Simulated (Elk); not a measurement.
**Semilocal against TB-mBJ bands of ZnS (F-43m)**

```yaml
crystal:
  lattice:
    - [0.00000, 2.70200, 2.70200]
    - [2.70200, 0.00000, 2.70200]
    - [2.70200, 2.70200, 0.00000]
  atoms:
    - { symbol: Zn, position: [0.75000, 0.75000, 0.75000] }
    - { symbol: S, position: [0.00000, 0.00000, 0.00000] }
```

Computed, not measured; unless marked otherwise by PBEsol, all-electron APW+lo in Elk 11.2.3 with local patches, scalar-relativistic. k mesh 8×8×8, Fermi-Dirac smearing of 0.027 eV, RKmax 7.5. Cell and positions are as listed in the database, not relaxed.

**Question.** The PBEsol gap on a 16×16×16 mesh is 1.967 eV. What does the TB-mBJ potential give (16×16×16 mesh)?

**Answer.** 3.763 eV with c = 1.282; the least direct gap is 3.763 eV.

**Question.** How do the optical peaks compare (independent particles; heights depend on the line widths given, and the highest peak can be another feature in each run)?

**Answer.** PBEsol:

```json
{
  "Window top": "30 eV",
  "Line width": "0.1905 eV",
  "Further gaussian width": "0.3 eV",
  "Highest loss peak energy x": "17.48 eV",
  "Highest loss peak height x": "2.252",
  "Highest eps2 peak energy x": "5.931 eV",
  "Highest eps2 peak height x": "11.59",
  "Refractive index at 1 eV, x-polarised": "2.594"
}
```

TB-mBJ:

- Window top: 30 eV
- Line width: 0.1088 eV
- Further gaussian width: 0.3 eV
- Highest loss peak energy x: 19.79 eV
- Highest loss peak height x: 2.698
- Highest eps2 peak energy x: 6.969 eV
- Highest eps2 peak height x: 10.62
- Refractive index at 1 eV, x-polarised: 2.18
- Refractive index at 2 eV, x-polarised: 2.233

**Question.** How do the band masses compare? Directions are Cartesian, branches that no parabola fits are left out, and branches are counted from each run's own edge, so equal numbers needn't be the same band.

**Answer.** PBEsol:

```
Band gap : 1.967 eV
```

```csv
side,k a (r.l.u.),k b (r.l.u.),k c (r.l.u.),direction,number,level from edge (eV),band mass (mₑ)
conduction,0,0,0,100,1,0,0.161
conduction,0,0,0,110,1,0,0.161
conduction,0,0,0,111,1,0,0.161
```

TB-mBJ:

```json
{
  "Band gap": "3.763 eV"
}
```

```tsv
side	k a (r.l.u.)	k b (r.l.u.)	k c (r.l.u.)	direction	number	level from edge (eV)	band mass (mₑ)
conduction	0	0	0	100	1	0	0.267
conduction	0	0	0	110	1	0	0.266
conduction	0	0	0	111	1	0	0.267
```

**Question.** On TB-mBJ bands, with local fields and a 10×10×10 mesh, what does TDDFT give with the bootstrap kernel?

**Answer.** 

```
Window top                            : 30 eV
Line width                            : 0.1088 eV
Further gaussian width                : 0.3 eV
Highest loss peak energy x            : 17.17 eV
Highest loss peak height x            : 1.698
Highest eps2 peak energy x            : 6.619 eV
Highest eps2 peak height x            : 9.172
Refractive index at 1 eV, x-polarised : 2.179
Refractive index at 2 eV, x-polarised : 2.243
```

**Question.** And with spin-orbit coupling (10×10×10 mesh, c = 1.282)?

**Answer.** The gap on the mesh becomes 3.748 eV (second variation, which gives heavy p splittings somewhat low).

Keep in mind: an audit marked the listed cell as up to 0.3 per cent off later refinements; TB-mBJ has no energy functional, levels alone carry meaning; semilocal gaps are low, and what follows the gap (onsets, screening, light masses) shifts with it; filled d bands lie too high at this level, so their transitions start too early; this read-out of Elk was held against a second program or published values on a few crystals only; spectra summed at the mesh points alone; TB-mBJ tends to narrow bands, so its masses often come out heavy; local fields cut at few waves; the program warns of few empty states or of its linearisation energies.

Cost: 9 timed runs behind this (inputs of 2 atoms) took 12 s to 9 min of wall time each (median 57 s), on one thread of Arm Neoverse N1. Launch command: `OMP_NUM_THREADS=1 elk`. The hosts were shared with other jobs, which can slow a run.
